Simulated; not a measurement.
# HfS under changes of volume

One of the cells (17.016 Å³/atom); the others are scaled copies at fixed shape and fractional positions:

```
CELL_PARAMETERS angstrom
3.38520 0.00000 0.00000
-1.69260 2.93167 0.00000
0.00000 0.00000 3.42924
ATOMIC_POSITIONS crystal
Hf 0.00000 0.00000 0.00000
S 0.66667 0.33333 0.50000
```

The cell comes from a database or a generator and needn't be the stable form of this composition.

| Item | Value |
| --- | --- |
| Program | unnamed code |
| Functional | PBEsol |
| Potentials or basis | all-electron LAPW, scalar-relativistic |
| Cutoff | 241 eV (chosen from the basis error) |
| Basis error allowed | 0.001 eV/atom |
| k mesh | 9 × 9 × 8 |
| Occupations | fermi-dirac, width 0.05 eV |
| Spin | no spin polarisation |

| volume (Å³/atom) | energy over the lowest point (meV/atom) | pressure (GPa) |
| --- | --- | --- |
| 15.995 | 14.28 | 7.3 |
| 16.336 | 3.16 | 3.3 |
| 16.676 | 0.00 | -0.2 |
| 17.016 | 3.98 | -3.4 |
| 17.357 | 14.37 | -6.3 |
| 17.697 | 30.49 | -8.8 |
| 18.037 | ? | ? |

What does the run at 18.037 Å³/atom give?

Energy over the lowest point 51.75 meV/atom; pressure -11.1 GPa.

Worked out: A Birch-Murnaghan fit of order 3 (a polynomial in V^(-2/3)) to the other rows has its minimum at 16.65 Å³/atom with B0 = V·E''(V) = 165 GPa and B' = 4.3 at fixed shape and positions, which overstates the stiffness. It gives 51.76 meV/atom at 18.037 Å³/atom, against the run's 51.75, and -dE/dV = -11.2 GPa, against -11.1.

Energies are extrapolated to zero smearing.

Run times: 7 timed runs behind this (PBEsol single point; inputs of 2 atoms) took 21 to 26 s of wall time each (median 25 s), on one thread of Intel Xeon at 2.7 GHz. Launch command: `dft run input.yaml --threads 1 --pin off --max-ram 3072MiB --backend cpu --events-out ev --progress --plain --runs-dir out`. The hosts were shared, and the program was a development build.
